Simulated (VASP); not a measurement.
## MgTe: single point with PBE

Crystal: MgTe.

```
Te Mg
1.0
     4.52000    0.00000    0.00000
    -2.26000    3.91443    0.00000
     0.00000    0.00000    7.33000
Te Mg
2 2
Cartesian
  2.2785 1.3147 6.5512
  0.0286 2.6116 2.7888
  2.2627 1.2591 3.6504
  -0.0238 2.6745 0.0118
```

The cell isn't the ideal one: atoms moved at random, drawn with an rms of 0.05 Å.

```
Program                : VASP 6.6.1
Task                   : single point
Functional             : PBE
Potentials or basis    : VASP PAW PBE potentials, release 64 (Te, Mg)
Cutoff                 : 520 eV
k mesh                 : 7 × 7 × 4
Occupations            : fermi-dirac, width 0.05 eV
Spin                   : no spin polarisation
Further INCAR settings : ALGO = Normal; EDIFF = 1e-07; NBANDS = 16
```

```json
{
 "Pressure": "2.5 GPa",
 "Largest force": "0.717 eV/Å",
 "Band gap on the k mesh": "2.52 eV, direct"
}
```

Forces in eV/Å, atoms in the order of the input:
```
Te  -0.203  0.297 -0.620
Te  -0.121 -0.240  0.046
Mg   0.120  0.255  0.422
Mg   0.205 -0.312  0.152
```

Stress tensor (GPa, compression positive):
```
 2.35  0.13  0.28
 0.13  3.88 -0.06
 0.28 -0.06  1.38
```

Levels at points of the mesh, in eV from the valence-band top:
```csv
k point,band 5,band 6,band 7,band 8,band 9,band 10,band 11,band 12
"(0.00, 0.00, 0.00)",-0.64,-0.24,-0.13,0.00,2.52,2.87,5.10,5.22
"(0.00, 0.00, 0.50)",-0.55,-0.50,-0.42,-0.35,3.40,3.42,5.30,5.37
```

Run time: 2.9 min on 1 thread of Intel(R) Xeon(R) Platinum 8488C (Sapphire Rapids), with other jobs on the host, peak memory 0.39 GiB.

Caveat: spin-orbit coupling is left out, which moves the levels of the heavy elements; an odd mesh through Γ misses points on the zone boundary, where band edges often lie.
